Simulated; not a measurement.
## CrCuO$_{2}$: input and output

Input file of the program:

```yaml
crystal:
  lattice:
    - [2.94832623, 0.0, 0.0]
    - [-1.47416311, 2.55332586, 0.0]
    - [0.0, 0.0, 11.30158674]
  atoms:
    - { symbol: Cu, position: [0.3333, 0.6667, 0.25], spin: 1.0 }
    - { symbol: Cu, position: [0.6666, 0.3333, 0.75], spin: -1.0 }
    - { symbol: O, position: [0.3333, 0.6667, 0.0881], spin: 0.0 }
    - { symbol: O, position: [0.6666, 0.3333, 0.5881], spin: 0.0 }
    - { symbol: O, position: [0.3333, 0.6667, 0.4119], spin: 0.0 }
    - { symbol: O, position: [0.6667, 0.3334, 0.9119], spin: 0.0 }
    - { symbol: Cr, position: [0.0, 0.0, 0.0], spin: 3.0 }
    - { symbol: Cr, position: [0.0, 0.0, 0.5], spin: -3.0 }
kpoints:
  mp_grid: { grid: [9, 9, 2], shift: [0, 0, 0] }
  band_path:
    path:
      - [0.0, 0.0, 0.0]
      - [0.49999997, 4.0e-08, 0.0]
      - [0.33333331, 0.3333334, 0.0]
      - [0.0, 0.0, 0.0]
      - [0.0, 0.0, 0.5]
      - [0.49999997, 4.0e-08, 0.5]
      - [0.33333331, 0.3333334, 0.5]
      - [0.0, 0.0, 0.5]
      - [0.49999997, 4.0e-08, 0.5]
      - [0.49999997, 4.0e-08, 0.0]
      - [0.33333331, 0.3333334, 0.5]
    npoints: 6
magnetization:
  spin_polarized: true
scf:
  occupations: { method: cold, width: 0.0595 }
  lower_state_search: "off"
  max_iter: 200
hamiltonian:
  pseudopotentials: { kind: paw }
  xc: r2scan
  hubbard:
    projectors: all-electron-ortho-atomic
    sites:
      - { species: Cr, l: d, u_eff: 4.46 }
      - { species: Cu, l: d, u_eff: 4.46 }
basis:
  ecutwfc: 500
  fft_grid_basis: typed
output:
  forces: true
  stress: true
  eigenvalues: true
  bader: true
  populations: true
  elf: true
  write_potential: true
  volumetric_format: npy
  dos:
    e_range: [-12, 8]
    de: 0.05
    projected: { site_lists: { Cr: [Cr], Cu: [Cu], O: [O] } }
checkpoint:
  read: saved_state
```

The saved state is an earlier solution for the same cell, perhaps on another mesh. Magnetic state (reached from a saved solution, and it need not be the lowest): Cr7 up, Cr8 down.

Parts of the output:

```
SCF iter   1: F=—  Δρ=1.01e-2  dr2=9.00e-3  dr2_τ=1.58e-2  dr2_m=4.91e-2  M=0.000 μB ∫|m|=6.290 μB
SCF iter   2: F=—  S|Δr|=    0.00e0  Δρ=7.30e-3  dr2=4.67e-3  dr2_τ=8.51e-3  dr2_m=2.54e-2  M=0.000 μB ∫|m|=6.278 μB  κ⁻¹=1.0e0(r=1)
SCF iter   3: F=—  S|Δr|=    0.00e0  Δρ=4.76e-3  dr2=1.50e-3  dr2_τ=3.62e-3  dr2_m=1.28e-2  M=0.000 μB ∫|m|=6.277 μB  κ⁻¹=7.4e-1(r=2)
SCF iter   4: F=—  S|Δr|=    0.00e0  Δρ=2.86e-3  dr2=9.33e-5  dr2_τ=1.27e-3  dr2_m=6.33e-3  M=0.000 μB ∫|m|=6.275 μB  defer=5  κ⁻¹=1.2e-2(r=3)
SCF iter   5: F=—  S|Δr|=    0.00e0  Δρ=2.03e-3  dr2=3.05e-5  dr2_τ=6.35e-4  dr2_m=3.21e-3  M=0.000 μB ∫|m|=6.274 μB  defer=40  κ⁻¹=1.0e-3(r=4)
SCF iter   6: F=—  S|Δr|=    0.00e0  Δρ=1.45e-3  dr2=4.32e-5  dr2_τ=3.18e-4  dr2_m=1.63e-3  M=0.000 μB ∫|m|=6.274 μB  defer=45  κ⁻¹=1.2e-4(r=5)
SCF iter   7: F=—  S|Δr|=    0.00e0  Δρ=1.03e-3  dr2=2.16e-5  dr2_τ=1.60e-4  dr2_m=8.27e-4  M=0.000 μB ∫|m|=6.274 μB  defer=47  κ⁻¹=3.4e-5(r=6)
SCF iter   8: F=—  S|Δr|=    0.00e0  Δρ=7.39e-4  dr2=2.11e-5  dr2_τ=8.04e-5  dr2_m=4.20e-4  M=0.000 μB ∫|m|=6.274 μB  defer=48
SCF iter   9: F=—  S|Δr|=    0.00e0  Δρ=5.28e-4  dr2=1.41e-5  dr2_τ=4.04e-5  dr2_m=2.13e-4  M=0.000 μB ∫|m|=6.274 μB  defer=48  κ⁻¹=1.0e0(r=1)
SCF iter  10: F=—  S|Δr|=    0.00e0  Δρ=3.83e-5  dr2=2.54e-6  dr2_τ=6.84e-8  dr2_m=4.43e-7  M=0.000 μB ∫|m|=6.274 μB  defer=52  κ⁻¹=7.6e-4(r=2)
SCF iter  11: F=—  S|Δr|=    0.00e0  Δρ=2.20e-5  dr2=9.46e-7  dr2_τ=1.50e-8  dr2_m=1.17e-7  M=0.000 μB ∫|m|=6.274 μB  defer=52  κ⁻¹=2.1e-4(r=3)
SCF iter  12: F=—  S|Δr|=    0.00e0  Δρ=1.38e-5  dr2=3.94e-7  dr2_τ=5.44e-9  dr2_m=5.15e-8  M=0.000 μB ∫|m|=6.274 μB  defer=52  κ⁻¹=2.0e-4(r=4)
SCF iter  13: F=-22299.9421 eV  S|Δr|=    0.00e0  Δρ=7.09e-6  dr2=3.19e-8  dr2_τ=1.30e-9  dr2_m=3.03e-8  M=0.000 μB ∫|m|=6.274 μB
Magnetization: 0.0000 μB (45.0000 up, 45.0000 down)
Absolute magnetization: 6.2763 μB (∫|ρ↑−ρ↓|, with the PAW one-centre terms)
Spin contamination: 3.0450 ħ² per cell (⟨S²⟩ above its minimum at these occupations)
Per-site moments (μB) at R_I (Å): [(-2.632e-5, 0.7548), (2.592e-5, 0.7548), (-0.0278, 0.7548), (0.0278, 0.7548), (0.0278, 0.7548), (-0.0278, 0.7548), (2.4949, 0.8134), (-2.4949, 0.8134)]
Free energy (F): -22299.9421 eV
Harris-Foulkes:  -22299.9421 eV  (|F-HF|=6.12e-8)
Internal energy: -22299.9421 eV  (E = F + TS)
E sigma→0 (E₀):  -22299.9421 eV
Fermi energy:    12.5530 eV
--- Per-component energies (eV) ---
  E_band       = -1449.3091
  E_kinetic    = 1991.4995
  E_local      = -13708.2833  (includes V_loc(G=0)·N_el)
  E_nonlocal   = 1163.4769
  E_hartree    = 5901.8112
  E_xc         = -732.5522
  E_vxc        = -1064.0404  (∫ρ·V_xc dr)
  E_hubbard    = 5.5236  (on-site DFT+U / exact-exchange correction)
  E_vhub       = -51.2289  (the Hubbard potential's part of the band-sum identity)
  E_paw        = -6420.2052  (= ΣΔE_a)
  E_vpaw       = -1652.7568  (= ΣTr[D̂ρ^β])
  E_aug_tail   = 0.0045  (compensation charges beyond the density's cutoff)
  E_vtau       = 68.3960  (kinetic-family band-sum trace: ∫τ·v_τ [+ j·A + Jᵃ·Aᵃ] dr)
  E_ewald      = -10499.9423
  E_core_change = -1.2746  (= ΣΔE_core)
  E_smearing   = 0.0000  (= −TS)
--- Stress (GPa, compression-positive) ---
        8.9724      -0.0020       0.0038
       -0.0019       8.9700       0.0067
        0.0038       0.0067      10.9349
  P = ⅓ Tr σ = 9.6258 GPa (96.258 kbar)
--- Bader charges: 8 sites ---
  site symbol  charge [e]  shift [e]    m [muB]
     0     Cu      0.5730     0.0051     0.0000
     1     Cu      0.5731     0.0051     0.0000
     2      O     -1.2471     0.0035     0.0476
     3      O     -1.2471     0.0035    -0.0476
     4      O     -1.2471     0.0035    -0.0476
     5      O     -1.2471     0.0035     0.0476
     6     Cr      1.9211     0.0019     2.8785
     7     Cr      1.9212     0.0019    -2.8785
```

Origin: a database entry at a rescaled volume.

The run behind this (8 atoms in its input) took 5.2 min of wall time on one thread (processor not recorded). The program was a development build.
